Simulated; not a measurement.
**Field gradients of HgTe from run to run**

Cell of run 1: a Materials Project structure (computed, not necessarily an observed phase), atoms as given.

Space group P3_121 (No. 152); a = 4.6554, c = 10.4232 Å, γ = 120.00°.

| site | Wyckoff | site symmetry | x | y | z |
| --- | --- | --- | --- | --- | --- |
| Hg | 3a | .2. | 0.3161 | 0.3161 | 0.0000 |
| Te | 3b | .2. | 0.4856 | 0.4856 | 0.5000 |

One atom of each set is listed.

Relaxed positions (PBE, cell held):

Hg (0.3288, 0.3288, 0.0000)
Te (0.4781, 0.4781, 0.5000)

All runs are DFT with the program (plane waves and PAW, scalar-relativistic unless spin–orbit coupling is named, Γ-centred meshes, Fermi–Dirac smearing where given) in this cell.

Run 1: PBE, atoms as given; 420 eV, 8×8×4 k-points, smearing 0.01 eV.
Run 2: r2SCAN, atoms as given; 500 eV, 8×8×4 k-points, smearing 0.01 eV.
Run 3: PBE, atoms relaxed; 420 eV, 8×8×4 k-points, smearing 0.01 eV.
Run 4: r2SCAN, at the relaxed atoms; 500 eV, 8×8×4 k-points, smearing 0.01 eV.
Run 5: r2SCAN, atoms relaxed; 500 eV, 8×8×4 k-points, smearing 0.01 eV.

```
run   Hg V_zz (η)   Te V_zz (η)
  1  -41.7 (0.09)  -36.3 (0.62)
  2  -48.2 (0.08)  -37.6 (0.60)
  3  -38.3 (0.11)  -33.6 (0.68)
  4             ?             ?
  5  -49.2 (0.07)  -38.0 (0.60)
```

V_zz in 10²¹ V/m².

Q: Estimate the row of run 4.

A: Hg: -44.4 (0.09); Te: -35.0 (0.66). It lies nearest to run 1, from whose tensors on these sites it differs by 2.76 at most (largest principal value of the difference, on Hg). Taken one at a time, the functional (r2SCAN with its higher cutoff) moves the tensors on these sites by up to 6.56 (largest principal value of the change, on Hg), the positions of the atoms (as given or relaxed) by 4.88 (Hg).

Leaving out spin–orbit coupling shifts gradients on Hg by a few per cent in wide-gap crystals, and can shift them far more where the calculated gap is small or absent, as here.

Run times: 5 timed runs behind this (inputs of 6 atoms) took 48 s to 3.4 min of wall time each (median 1.8 min), on one thread of Arm Neoverse V2. Launch command: `dft run input.yaml --threads 1 --pin off --max-ram 3072MiB --backend cpu --events-out ev --progress --plain --runs-dir out`. The hosts were shared with other jobs. The program was a development build.
